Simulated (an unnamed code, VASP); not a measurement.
## Te2Mo: VASP beside the unnamed code

```
Te Mo
1.0
     3.50382    0.00000    0.00000
    -1.75191    3.03440    0.00000
     0.00000    0.00000   33.27029
Te Mo
2 1
Direct
  0.33333 0.66667 0.44539
  0.33333 0.66667 0.55461
  0.66667 0.33333 0.50000
```

Alike in both runs: functional PBE; dispersion D3(BJ); k mesh 9 × 9 × 1; occupations gaussian, width 0.02 eV; no spin polarisation.

The unnamed code relaxed the structure, and its values are those at the end. VASP's run is a single point on that final structure, the one shown.

|  | VASP | unnamed code |
| --- | --- | --- |
| version | VASP 6.6.1 | unnamed code |
| potentials or method | VASP PAW PBE potentials, release 64 (Te, Mo_sv) | scalar-relativistic, plane waves, PAW |
| plane-wave cutoff (eV) | 520 | 420 |
| valence electrons in the cell | 26 | 46 |

|  | VASP | unnamed code | unnamed code less VASP |
| --- | --- | --- | --- |
| gap on the k mesh at the Fermi level (eV) | 1.19 | 1.19 | +0.001 |
| least direct gap on the mesh (eV) | 1.19 | 1.19 | +0.001 |
| rms of the force components (eV/Å) | 0.006 | 0.000 | -0.0059 |

The two sets of potentials don't hold the same shells in valence. The unnamed code warned: «relaxed_geometry_near_dispersion_switch».

Caveats: spin-orbit coupling is left out, which moves the levels of the heavy elements. PBE gaps usually lie below the measured ones, often by a third to a half.
